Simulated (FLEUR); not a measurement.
# HgSe (F-43m) in FLEUR: notebook, part 2 of 2

FLEUR MaX-R8.1 (later development tree). The steps go on from the part before.

### 5 Equation of state, PBE, 28.07 Å³/atom

Changes to inp.xml since step 4:

```diff
@@ -24,3 +24,3 @@
       <xi:include xmlns:xi="http://www.w3.org/2001/XInclude" href="sym.xml"> </xi:include>
-      <bulkLattice scale="0.9864848297">
+      <bulkLattice scale="1.0000000000">
          <bravaisMatrix>
```

Command:

```sh
inpgen -f crystal.txt -profile moderate
# inp.xml edited to the form shown
fleur_MPI
```

Hardware: 1 thread of Arm Neoverse V1, shared host.

It converged, with:

- Free energy: -601156.3485 eV
- Band gap on the k mesh: none (metal or under the smearing width)
- Valence electrons inside the program's atomic spheres: Hg 17.41; Se 13.98 (radii Hg 2.23, Se 2.23 bohr)

### 6 Equation of state, PBE, 29.19 Å³/atom (volume scaled by 1.04)

Changes to inp.xml since step 5:

```diff
@@ -24,3 +24,3 @@
       <xi:include xmlns:xi="http://www.w3.org/2001/XInclude" href="sym.xml"> </xi:include>
-      <bulkLattice scale="1.0000000000">
+      <bulkLattice scale="1.0131594038">
          <bravaisMatrix>
```

Potentials or basis: all-electron, FLAPW.

Command:

```sh
inpgen -f crystal.txt -profile moderate
# inp.xml edited to the form shown
fleur_MPI
```

It converged, with:

| Quantity | Value |
| --- | --- |
| Free energy | -601156.3983 eV |
| Band gap on the k mesh | none (metal or under the smearing width) |
| Valence electrons inside the program's atomic spheres | Hg 17.39; Se 13.96 (radii Hg 2.23, Se 2.23 bohr) |

### 7 Equation of state, PBE, 29.75 Å³/atom (volume scaled by 1.06)

Changes to inp.xml since step 6:

```diff
@@ -24,3 +24,3 @@
       <xi:include xmlns:xi="http://www.w3.org/2001/XInclude" href="sym.xml"> </xi:include>
-      <bulkLattice scale="1.0131594038">
+      <bulkLattice scale="1.0196128224">
          <bravaisMatrix>
```

Command:

```sh
inpgen -f crystal.txt -profile moderate
# inp.xml edited to the form shown
fleur_MPI
```

The run converged. Its results:

* Free energy: -601156.4117 eV
* Band gap on the k mesh: none (metal or under the smearing width)
* Valence electrons inside the program's atomic spheres: Hg 17.39; Se 13.94 (radii Hg 2.23, Se 2.23 bohr)

### 8 Equation of state, PBE

This step only gathers the single runs of the series.

Results:

```yaml
Equilibrium_volume: "30.73 Å³/atom (rough: see the caveat)"
Bulk_modulus: 41 GPa (rough)
```

Energy against volume, from the lowest point:
```tsv
volume (Å³/atom)	energy (meV/atom)
26.383	104.56
26.944	74.65
28.067	31.58
29.189	6.72
29.751	0.00
```

Caveat: the minimum lies near or beyond the end of the volumes run. The run has no spin-orbit coupling, so splittings on Hg are missing.
